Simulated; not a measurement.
## YPd$_{3}$: sound and stiffness along [100], [110] and [111]

Theory: DFT PBEsol, scalar-relativistic, plane waves, PAW. Plane waves to 420 eV; Γ-centred k mesh 10×10×10; Fermi-Dirac smearing of 0.15 eV. No spin polarisation.

The cell, relaxed at this level:
```yaml
crystal:
  lattice:
    - [4.05735, 0.00000, 0.00000]
    - [0.00000, 4.05735, 0.00000]
    - [0.00000, 0.00000, 4.05735]
  atoms:
    - { symbol: Y, position: [0.00000, 0.00000, 0.00000] }
    - { symbol: Pd, position: [0.00000, 0.50000, 0.50000] }
    - { symbol: Pd, position: [0.50000, 0.00000, 0.50000] }
    - { symbol: Pd, position: [0.50000, 0.50000, 0.00000] }
```

In a metal, frequencies and elastic constants depend on the k mesh and the smearing, soft modes and shear constants most.

With ions relaxed, on the cubic axes: C11 = 204.2, C12 = 117.6, C44 = 80.1 GPa. The density is 10.147 g/cm³.

Question: Is the crystal stable against strain, and how anisotropic is it?

Answer: Born's conditions hold: C11 + 2C12 = 439.3, C11 − C12 = 86.6 and C44 = 80.1 GPa are all positive. B = (C11 + 2C12)/3 = 146.4 GPa. The two shear moduli are C44 and C′ = (C11 − C12)/2 = 43.3 GPa, so Zener's ratio is A = C44/C′ = 1.85: the tetragonal shear C′ is the soft one, as in many fcc and bcc metals and zincblende crystals. The Cauchy pressure C12 − C44 is 37.5 GPa; it would vanish for pair forces between atoms on inversion centres at zero pressure, and a positive value is usual with metallic or many-body binding, and where atoms off inversion centres relax under shear, which lowers C44.

Question: Give the sound speeds along the three symmetry directions.

Answer: The Christoffel equation gives ρv² for each branch:
| direction | branch | ρv² | GPa | v (m/s) |
| --- | --- | --- | --- | --- |
| [100] | L | C11 | 204.2 | 4485 |
| [100] | T (×2) | C44 | 80.1 | 2810 |
| [110] | L | (C11 + C12 + 2C44)/2 | 241.0 | 4873 |
| [110] | T, u ∥ [001] | C44 | 80.1 | 2810 |
| [110] | T, u ∥ [1-10] | (C11 − C12)/2 | 43.3 | 2065 |
| [111] | L | (C11 + 2C12 + 4C44)/3 | 253.3 | 4996 |
| [111] | T (×2) | (C11 − C12 + C44)/3 | 55.6 | 2340 |

Question: How does Young's modulus depend on direction?

Answer: Inverting gives S11 = 8.459, S12 = -3.091, S44 = 12.480 TPa⁻¹. Along a unit vector (l, m, n), 1/E = S11 − 2(S11 − S12 − S44/2)(l²m² + m²n² + n²l²), where the last bracket is 0, 1/4 and 1/3 for [100], [110] and [111]: E = 118, 172 and 203 GPa. With A > 1 the body diagonal is stiffest. For a film on (001), the biaxial modulus is C11 + C12 − 2C12²/C11 = 186 GPa and the normal strain is −2C12/C11 = -1.15 times the in-plane one.

Cost: 2 runs of about 5.9 core-minutes in all, on Arm Neoverse V1 (shared hosts).